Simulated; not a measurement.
# ZrH: eigenvalues along the path

```yaml
crystal:
  lattice:
    - [3.24279, 0.00000, 0.00000]
    - [0.00000, 3.24279, 0.00000]
    - [0.00000, 0.00000, 4.94800]
  atoms:
    - { symbol: Zr, position: [0.00000, 0.50000, 0.00000] }
    - { symbol: Zr, position: [0.50000, 0.00000, 0.50000] }
    - { symbol: H, position: [0.00000, 0.00000, 0.75000] }
    - { symbol: H, position: [0.00000, 0.00000, 0.25000] }
```

Atoms are numbered in the order listed.

The cell is COD entry 1540981, as deposited and not checked against the literature; nothing was relaxed.

The calculation used DFT, PBE, all-electron LAPW, scalar-relativistic.

Settings: a Γ-centred 9×9×6 k mesh, Fermi–Dirac smearing of 0.02 eV, basis error target 0.5 meV/atom, no spin polarisation.

Path points, in fractions of the reciprocal vectors: Γ (0.000, 0.000, 0.000), X (0.000, 0.500, 0.000), M (0.500, 0.500, 0.000), Z (0.000, 0.000, 0.500), R (0.000, 0.500, 0.500), A (0.500, 0.500, 0.500). Levels in eV from the Fermi level; bands 27 to 36, counted from the lowest band of the run. The gap is zero.

```
# k(1/Å) point b27 b28 b29 b30 b31 b32 b33 b34 b35 b36
0.000 Γ -8.52 -3.55 -2.99 -2.89 0.06 0.69 0.69 2.30 3.34 4.53
0.069 - -8.50 -3.59 -2.96 -2.87 0.08 0.68 0.70 2.31 3.31 4.46
0.138 - -8.43 -3.68 -2.90 -2.81 0.12 0.64 0.74 2.33 3.24 4.29
0.208 - -8.33 -3.83 -2.82 -2.70 0.20 0.57 0.79 2.36 3.11 4.05
0.277 - -8.18 -4.01 -2.73 -2.54 0.29 0.46 0.87 2.42 2.96 3.77
0.346 - -8.01 -4.22 -2.62 -2.34 0.32 0.38 0.96 2.52 2.78 3.47
0.415 - -7.80 -4.43 -2.49 -2.12 0.16 0.45 1.08 2.60 2.66 3.18
0.484 - -7.58 -4.64 -2.36 -1.89 -0.01 0.49 1.21 2.41 2.86 2.91
0.554 - -7.35 -4.84 -2.23 -1.67 -0.18 0.48 1.36 2.23 2.66 3.12
0.623 - -7.13 -5.02 -2.11 -1.47 -0.34 0.43 1.53 2.08 2.44 3.45
0.692 - -6.91 -5.17 -2.02 -1.27 -0.47 0.33 1.70 1.94 2.26 3.57
0.761 - -6.72 -5.29 -1.96 -1.07 -0.58 0.20 1.83 1.88 2.11 3.38
0.830 - -6.57 -5.38 -1.94 -0.87 -0.67 0.03 1.75 2.00 2.06 3.18
0.900 - -6.48 -5.44 -1.94 -0.72 -0.67 -0.14 1.70 1.94 2.21 3.03
0.969 X -6.44 -5.46 -1.94 -0.73 -0.56 -0.24 1.68 1.92 2.28 2.96
1.038 - -6.42 -5.47 -1.93 -0.75 -0.58 -0.24 1.68 1.95 2.30 2.97
1.107 - -6.35 -5.53 -1.92 -0.80 -0.63 -0.26 1.69 2.05 2.35 3.01
1.176 - -6.24 -5.61 -1.91 -0.87 -0.71 -0.23 1.72 2.19 2.43 3.07
1.246 - -6.08 -5.72 -1.94 -0.97 -0.85 -0.15 1.80 2.38 2.53 3.17
1.315 - -5.89 -5.85 -2.01 -1.09 -1.02 0.03 1.93 2.58 2.67 3.28
1.384 - -5.99 -5.68 -2.12 -1.23 -1.21 0.30 2.14 2.81 2.82 3.42
1.453 - -6.13 -5.44 -2.26 -1.47 -1.34 0.63 2.40 3.00 3.05 3.57
1.522 - -6.27 -5.19 -2.40 -1.71 -1.46 1.02 2.73 3.18 3.30 3.75
1.592 - -6.39 -4.93 -2.54 -1.97 -1.57 1.43 3.09 3.37 3.56 3.93
1.661 - -6.50 -4.68 -2.66 -2.22 -1.67 1.84 3.48 3.56 3.81 4.12
1.730 - -6.59 -4.44 -2.76 -2.46 -1.76 2.22 3.73 3.86 4.04 4.29
1.799 - -6.66 -4.22 -2.83 -2.67 -1.82 2.54 3.88 4.15 4.22 4.44
1.868 - -6.70 -4.05 -2.88 -2.83 -1.85 2.76 3.98 4.30 4.32 4.55
1.938 M -6.71 -3.99 -2.89 -2.89 -1.87 2.84 4.01 4.34 4.34 4.59
2.035 - -6.68 -4.12 -2.85 -2.78 -1.84 2.68 3.93 4.25 4.32 4.52
2.133 - -6.60 -4.42 -2.72 -2.53 -1.77 2.31 3.68 3.95 4.25 4.40
2.231 - -6.47 -4.80 -2.52 -2.22 -1.64 1.84 3.30 3.44 3.90 4.12
2.329 - -6.28 -5.24 -2.26 -1.91 -1.47 1.37 2.84 2.87 3.39 3.96
2.427 - -6.05 -5.70 -1.99 -1.64 -1.26 1.02 2.26 2.46 2.89 3.76
2.525 - -6.17 -5.77 -1.77 -1.52 -1.00 0.87 1.79 2.08 2.45 3.55
2.623 - -6.64 -5.46 -1.68 -1.61 -0.72 1.00 1.45 1.74 2.16 3.34
2.720 - -7.08 -5.12 -1.83 -1.79 -0.41 1.15 1.33 1.46 2.18 3.14
2.818 - -7.49 -4.76 -2.10 -2.03 -0.10 0.85 1.22 1.75 2.51 2.98
2.916 - -7.84 -4.41 -2.37 -2.32 0.19 0.58 1.02 2.12 2.89 3.01
3.014 - -8.13 -4.08 -2.59 -2.59 0.35 0.43 0.88 2.32 2.95 3.56
3.112 - -8.35 -3.81 -2.81 -2.75 0.19 0.59 0.77 2.34 3.14 4.06
3.210 - -8.48 -3.62 -2.94 -2.86 0.09 0.67 0.71 2.31 3.29 4.40
3.308 Γ -8.52 -3.55 -2.99 -2.89 0.06 0.69 0.69 2.30 3.34 4.53
3.353 - -8.51 -3.63 -2.92 -2.88 0.06 0.70 0.70 2.28 3.34 4.52
3.398 - -8.48 -3.80 -2.86 -2.78 0.05 0.72 0.72 2.23 3.35 4.51
3.444 - -8.43 -4.01 -2.83 -2.62 0.03 0.76 0.76 2.15 3.37 4.46
3.489 - -8.36 -4.24 -2.78 -2.45 0.00 0.80 0.80 2.03 3.39 4.28
3.534 - -8.27 -4.48 -2.72 -2.29 -0.04 0.87 0.87 1.88 3.42 4.08
3.580 - -8.16 -4.73 -2.64 -2.12 -0.10 0.94 0.94 1.71 3.45 3.86
3.625 - -8.04 -4.99 -2.55 -1.97 -0.17 1.03 1.03 1.53 3.49 3.63
3.670 - -7.90 -5.25 -2.45 -1.82 -0.24 1.14 1.14 1.32 3.41 3.41
3.716 - -7.74 -5.50 -2.35 -1.69 -0.30 1.11 1.25 1.25 3.18 3.18
3.761 - -7.56 -5.76 -2.23 -1.60 -0.33 0.89 1.37 1.37 2.96 2.96
3.807 - -7.38 -6.01 -2.10 -1.56 -0.32 0.67 1.50 1.50 2.76 2.76
3.852 - -7.18 -6.26 -1.98 -1.57 -0.25 0.45 1.63 1.63 2.57 2.57
3.897 - -6.96 -6.50 -1.85 -1.64 -0.12 0.24 1.75 1.75 2.43 2.43
3.943 Z -6.74 -6.74 -1.73 -1.73 0.04 0.04 1.80 1.80 2.36 2.36
4.012 - -6.74 -6.71 -1.73 -1.71 0.02 0.04 1.78 1.84 2.35 2.37
4.081 - -6.76 -6.63 -1.73 -1.65 -0.03 0.03 1.74 1.97 2.30 2.38
4.150 - -6.79 -6.51 -1.73 -1.54 -0.10 0.01 1.67 2.15 2.21 2.42
4.219 - -6.83 -6.34 -1.74 -1.40 -0.16 -0.01 1.57 2.11 2.37 2.49
4.289 - -6.88 -6.13 -1.76 -1.23 -0.19 -0.03 1.45 1.98 2.59 2.61
4.358 - -6.95 -5.89 -1.81 -1.03 -0.19 -0.04 1.32 1.83 2.74 2.86
4.427 - -7.02 -5.63 -1.89 -0.83 -0.16 -0.03 1.18 1.69 2.94 3.13
4.496 - -7.09 -5.35 -2.00 -0.64 -0.08 0.01 1.05 1.55 3.18 3.39
4.565 - -7.17 -5.07 -2.14 -0.48 0.05 0.05 0.92 1.42 3.46 3.66
4.635 - -7.23 -4.79 -2.29 -0.36 0.12 0.19 0.81 1.30 3.75 3.91
4.704 - -7.29 -4.53 -2.45 -0.26 0.18 0.33 0.72 1.21 3.99 4.04
4.773 - -7.33 -4.31 -2.60 -0.19 0.23 0.44 0.65 1.14 4.01 4.30
4.842 - -7.36 -4.15 -2.71 -0.15 0.27 0.51 0.61 1.10 4.03 4.32
4.911 R -7.37 -4.09 -2.75 -0.13 0.28 0.54 0.60 1.08 4.03 4.33
4.981 - -7.35 -4.11 -2.73 -0.10 0.31 0.46 0.54 1.09 4.05 4.37
5.050 - -7.29 -4.17 -2.66 -0.02 0.27 0.37 0.38 1.10 4.09 4.40
5.119 - -7.18 -4.27 -2.54 0.02 0.11 0.12 0.51 1.04 4.18 4.31
5.188 - -7.05 -4.39 -2.39 -0.25 -0.16 0.30 0.69 0.94 4.19 4.31
5.257 - -6.88 -4.54 -2.20 -0.53 -0.45 0.53 0.79 0.91 4.05 4.34
5.327 - -6.69 -4.69 -1.98 -0.79 -0.73 0.61 0.80 1.16 3.88 4.24
5.396 - -6.49 -4.85 -1.74 -1.04 -1.00 0.43 1.09 1.43 3.72 4.15
5.465 - -6.28 -5.00 -1.49 -1.27 -1.24 0.25 1.37 1.67 3.60 4.10
5.534 - -6.08 -5.14 -1.47 -1.45 -1.23 0.09 1.59 1.85 3.58 4.14
5.603 - -5.89 -5.27 -1.64 -1.63 -0.97 -0.05 1.71 1.91 3.72 4.29
5.673 - -5.73 -5.37 -1.77 -1.77 -0.73 -0.17 1.73 1.86 4.02 4.54
5.742 - -5.61 -5.44 -1.87 -1.87 -0.52 -0.25 1.69 1.76 4.42 4.81
5.811 - -5.53 -5.49 -1.93 -1.93 -0.37 -0.30 1.65 1.67 4.84 5.02
5.880 A -5.50 -5.50 -1.95 -1.95 -0.32 -0.32 1.63 1.63 5.09 5.09
5.978 - -5.51 -5.51 -1.91 -1.91 -0.36 -0.36 1.68 1.68 4.79 4.79
6.076 - -5.55 -5.55 -1.79 -1.79 -0.45 -0.45 1.81 1.81 4.28 4.28
6.174 - -5.61 -5.61 -1.61 -1.61 -0.55 -0.55 1.93 1.93 3.76 3.76
6.272 - -5.69 -5.69 -1.38 -1.38 -0.64 -0.64 1.95 1.95 3.29 3.29
6.369 - -5.79 -5.79 -1.15 -1.15 -0.67 -0.67 1.85 1.85 2.87 2.87
6.467 - -5.90 -5.90 -1.03 -1.03 -0.59 -0.59 1.70 1.70 2.52 2.52
6.565 - -6.03 -6.03 -1.05 -1.05 -0.42 -0.42 1.63 1.63 2.25 2.25
6.663 - -6.17 -6.17 -1.14 -1.14 -0.29 -0.29 1.69 1.69 2.07 2.07
6.761 - -6.31 -6.31 -1.27 -1.27 -0.22 -0.22 1.84 1.84 2.00 2.00
6.859 - -6.45 -6.45 -1.41 -1.41 -0.16 -0.16 1.90 1.90 2.10 2.10
6.957 - -6.56 -6.56 -1.54 -1.54 -0.11 -0.11 1.90 1.90 2.24 2.24
7.055 - -6.66 -6.66 -1.64 -1.64 -0.04 -0.04 1.88 1.88 2.31 2.31
7.152 - -6.72 -6.72 -1.71 -1.71 0.02 0.02 1.83 1.83 2.35 2.35
7.250 Z -6.74 -6.74 -1.73 -1.73 0.04 0.04 1.80 1.80 2.36 2.36
7.333 - -6.95 -6.49 -1.84 -1.62 -0.13 0.22 1.74 1.79 2.41 2.43
7.416 - -7.13 -6.23 -1.93 -1.53 -0.28 0.37 1.60 1.78 2.48 2.62
7.498 - -7.26 -5.96 -2.00 -1.48 -0.35 0.48 1.44 1.82 2.51 2.89
7.581 - -7.35 -5.69 -2.05 -1.48 -0.35 0.53 1.31 1.92 2.50 3.22
7.664 - -7.40 -5.45 -2.08 -1.50 -0.28 0.52 1.21 2.10 2.43 3.33
7.747 - -7.40 -5.25 -2.11 -1.51 -0.21 0.50 1.14 2.34 2.34 3.16
7.829 - -7.35 -5.10 -2.12 -1.47 -0.18 0.49 1.12 2.24 2.63 2.98
7.912 - -7.26 -5.03 -2.13 -1.39 -0.19 0.47 1.14 2.15 2.80 2.97
7.995 - -7.14 -5.03 -2.12 -1.28 -0.25 0.43 1.20 2.06 2.64 3.35
8.078 - -6.98 -5.08 -2.09 -1.16 -0.34 0.35 1.30 1.99 2.49 3.76
8.160 - -6.81 -5.18 -2.05 -1.01 -0.46 0.22 1.43 1.94 2.37 3.56
8.243 - -6.64 -5.30 -2.00 -0.84 -0.59 0.05 1.56 1.92 2.29 3.28
8.326 - -6.50 -5.41 -1.96 -0.70 -0.66 -0.13 1.65 1.92 2.27 3.05
8.409 X -6.44 -5.46 -1.94 -0.73 -0.56 -0.24 1.68 1.92 2.28 2.96
```

Time and hardware: the run behind this (4 atoms in its input) needed 50 s (wall time) on one thread of Arm Neoverse V1. The command was `dft run input.yaml --threads 1 --pin off --max-ram 3072MiB --backend cpu --events-out ev --progress --plain --runs-dir out`. The host was shared, so the time is rough. The program was a development build.
